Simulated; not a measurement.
**TaRu: strain energy, fitted**

TaRu, P4/mmm, a = 3.023 Å, c = 3.387 Å. The structure is a COD entry; whether it is the stable form wasn't checked. The program: PBEsol, PAW, 420 eV, Γ-centred 14×14×12 mesh on 2 atoms, Gaussian smearing 0.10 eV; no spin polarisation. Series: biaxial strain in the a-b plane, c and atoms relaxed; x is the strain in per cent. y is the free energy over the unstrained cell, V0 = 15.482 Å³/atom.

| x (%) | y (meV/atom) |
| --- | --- |
| -4.5 | ? |
| -3.0 | 35.50 |
| -1.5 | 9.17 |
| 0.0 | 0.00 |
| 1.5 | 8.35 |
| 3.0 | 27.80 |
| 4.5 | 31.74 |

Question: Fit y = c2 x² + c3 x³ to the other rows, turn c2 into a modulus, and predict the missing energy.

Answer: Least squares on the rows shown. y = 3.1861 x² − 0.32679 x³. In eV per unit strain² c2 is 31.86; M is the biaxial modulus (E = M V0 ε²): 31.86 × 160.2 / (15.482) = 330 GPa. With a term in x⁴ added, the coefficient of x² becomes 4.477, 41 % more, which shows how far this figure hangs on the form. At x = -4.5 the fit asked for gives 94.30 meV/atom. The run gave 75.51 meV/atom, so the fit is 18.79 meV/atom too high, 25 % of the span of the series, against an rms of 4.05 meV/atom on the fitted rows. The row lies outside the fitted range. With a term in x⁴ added, a fit to the same known rows predicts 58.90 meV/atom, which misses by about as much or more on the other side: the known rows don't fix the higher terms.

Spin–orbit coupling is left out, which can shift energies with elements as heavy as these.

Wall time of the runs with 2 atoms in the input, where recorded: PBEsol single point, 4.3 s; PBEsol cell relaxation (6 runs), 19 to 37 s each. They ran on one thread (processor not recorded). Each time covers all that its run computed. The program was a development build.
